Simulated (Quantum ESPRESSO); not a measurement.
Write the native input for Quantum ESPRESSO 7.5 that does the following.

```
Task                : band structure
Functional          : PBEsol
Potentials or basis : GBRV 1.5 PBEsol
Cutoff              : 762 eV
Density cutoff      : 6095 eV
k mesh              : 10 × 10 × 10
Occupations         : fermi-dirac, width 0.05 eV
Spin                : no spin polarisation
Mixing beta         : 0.5
Most SCF iterations : 120
SCF threshold       : 6e-10 Ry
```

Crystal: CuF2.

```xyz
3
Lattice="-1.8664 1.8664 5.9669 1.8664 -1.8664 5.9669 1.8664 1.8664 -5.9669" Properties=species:S:1:pos:R:3 pbc="T T T"
Cu    0.0000    0.0000    0.0000
F     1.8664    0.0000    0.0000
F     0.0000    1.8664    0.0000
```

The cell comes from a database or a generator and needn't be the stable form of this composition.

These files were run (other wordings do the same):

pw.in

```
&CONTROL
  calculation = 'scf'
  prefix = 'pwscf'
  outdir = './tmp'
  pseudo_dir = './pseudo'
  tprnfor = .true.
  tstress = .true.
  disk_io = 'low'
/
&SYSTEM
  ibrav = 0
  celldm(1) = 8
  nat = 3
  ntyp = 2
  ecutwfc = 56
  ecutrho = 448
  nbnd = 24
  occupations = 'smearing'
  smearing = 'fd'
  degauss = 0.00367493
/
&ELECTRONS
  conv_thr = 6d-10
  electron_maxstep = 120
  mixing_beta = 0.5
/
ATOMIC_SPECIES
Cu    63.5460 cu_pbesol_v1.2.uspp.F.UPF
F     18.9984 f_pbesol_v1.4.uspp.F.UPF
CELL_PARAMETERS alat
 -0.4408728686594   0.4408728686594   1.4094831743174
  0.4408728686594  -0.4408728686594   1.4094831743174
  0.4408728686594   0.4408728686594  -1.4094831743174
ATOMIC_POSITIONS crystal
Cu     0.0000000000    0.0000000000    0.0000000000
F      0.0000000000    0.5000000000    0.5000000000
F      0.5000000000    0.0000000000    0.5000000000
K_POINTS automatic
10 10 10 0 0 0
```

bands.in

```
&CONTROL
  calculation = 'bands'
  prefix = 'pwscf'
  outdir = './tmp'
  pseudo_dir = './pseudo'
  disk_io = 'low'
  verbosity = 'high'
/
&SYSTEM
  ibrav = 0
  celldm(1) = 8
  nat = 3
  ntyp = 2
  ecutwfc = 56
  ecutrho = 448
  nbnd = 24
  occupations = 'smearing'
  smearing = 'fd'
  degauss = 0.00367493
/
&ELECTRONS
  conv_thr = 1d-08
  electron_maxstep = 120
  mixing_beta = 0.5
  diago_full_acc = .true.
  startingwfc = 'random'
/
ATOMIC_SPECIES
Cu    63.5460 cu_pbesol_v1.2.uspp.F.UPF
F     18.9984 f_pbesol_v1.4.uspp.F.UPF
CELL_PARAMETERS alat
 -0.4408728686594   0.4408728686594   1.4094831743174
  0.4408728686594  -0.4408728686594   1.4094831743174
  0.4408728686594   0.4408728686594  -1.4094831743174
ATOMIC_POSITIONS crystal
Cu     0.0000000000    0.0000000000    0.0000000000
F      0.0000000000    0.5000000000    0.5000000000
F      0.5000000000    0.0000000000    0.5000000000
K_POINTS crystal
60
 0.0000000000  0.0000000000  0.0000000000 1
-0.0555555556  0.0555555556  0.0000000000 1
-0.1111111111  0.1111111111  0.0000000000 1
-0.1666666667  0.1666666667  0.0000000000 1
-0.2222222222  0.2222222222  0.0000000000 1
-0.2777777778  0.2777777778  0.0000000000 1
-0.3333333333  0.3333333333  0.0000000000 1
-0.3888888889  0.3888888889  0.0000000000 1
-0.4444444444  0.4444444444  0.0000000000 1
-0.5000000000  0.5000000000  0.0000000000 1
-0.5000000000  0.5000000000 -0.0489189311 1
-0.4624099109  0.4624099109 -0.0865090202 1
-0.4248198218  0.4248198218 -0.1240991092 1
-0.3872297328  0.3872297328 -0.1616891983 1
-0.3496396437  0.3496396437 -0.1992792874 1
-0.3120495546  0.3120495546 -0.2368693765 1
-0.2744594655  0.2744594655 -0.2744594655 1
-0.2352509705  0.2352509705 -0.2352509705 1
-0.1960424754  0.1960424754 -0.1960424754 1
-0.1568339803  0.1568339803 -0.1568339803 1
-0.1176254852  0.1176254852 -0.1176254852 1
-0.0784169902  0.0784169902 -0.0784169902 1
-0.0392084951  0.0392084951 -0.0392084951 1
 0.0000000000  0.0000000000  0.0000000000 1
 0.1250000000  0.1250000000 -0.1250000000 1
 0.2500000000  0.2500000000 -0.2500000000 1
 0.3750000000  0.3750000000 -0.3750000000 1
 0.5000000000  0.5000000000 -0.5000000000 1
 0.4624099109  0.5375900891 -0.5375900891 1
 0.4248198218  0.5751801782 -0.5751801782 1
 0.3872297328  0.6127702672 -0.6127702672 1
 0.3496396437  0.6503603563 -0.6503603563 1
 0.3120495546  0.6879504454 -0.6879504454 1
 0.2744594655  0.7255405345 -0.7255405345 1
 0.1372297328  0.6127702672 -0.6127702672 1
 0.0000000000  0.5000000000 -0.5000000000 1
-0.0312500000  0.5312500000 -0.4687500000 1
-0.0625000000  0.5625000000 -0.4375000000 1
-0.0937500000  0.5937500000 -0.4062500000 1
-0.1250000000  0.6250000000 -0.3750000000 1
-0.1562500000  0.6562500000 -0.3437500000 1
-0.1875000000  0.6875000000 -0.3125000000 1
-0.2187500000  0.7187500000 -0.2812500000 1
-0.2500000000  0.7500000000 -0.2500000000 1
-0.1005405345  0.8505405345 -0.3750000000 1
 0.0489189311  0.9510810689 -0.5000000000 1
 0.0899263010  0.9100736990 -0.5000000000 1
 0.1309336709  0.8690663291 -0.5000000000 1
 0.1719410408  0.8280589592 -0.5000000000 1
 0.2129484107  0.7870515893 -0.5000000000 1
 0.2539557806  0.7460442194 -0.5000000000 1
 0.2949631505  0.7050368495 -0.5000000000 1
 0.3359705204  0.6640294796 -0.5000000000 1
 0.3769778903  0.6230221097 -0.5000000000 1
 0.4179852602  0.5820147398 -0.5000000000 1
 0.4589926301  0.5410073699 -0.5000000000 1
 0.5000000000  0.5000000000 -0.5000000000 1
-0.5000000000  0.5000000000  0.0000000000 1
-0.3750000000  0.6250000000 -0.1250000000 1
-0.2500000000  0.7500000000 -0.2500000000 1
```

Potentials or basis: GBRV 1.5 PBEsol.

The run is started by

```console
$ OMP_NUM_THREADS=1 mpirun -n 2 pw.x -nk 2 -in pw.in > pw.out
$ OMP_NUM_THREADS=1 mpirun -n 2 pw.x -nk 2 -in bands.in > bands.out
```

Results of the run:

The pressure is -1.1 GPa. The band gap on the k mesh is none (metal or under the smearing width).

Caveat: an odd number of electrons without spin polarisation forces a metal; a magnetic or distorted state may lie lower; the run has no spin polarisation; semilocal functionals often make such compounds metallic where correlation or magnetic order opens a gap, which also shifts bond lengths.

Wall time 3.5 min on 2 MPI ranks on Arm Neoverse V2, on a shared host, peak memory 0.66 GiB a rank.
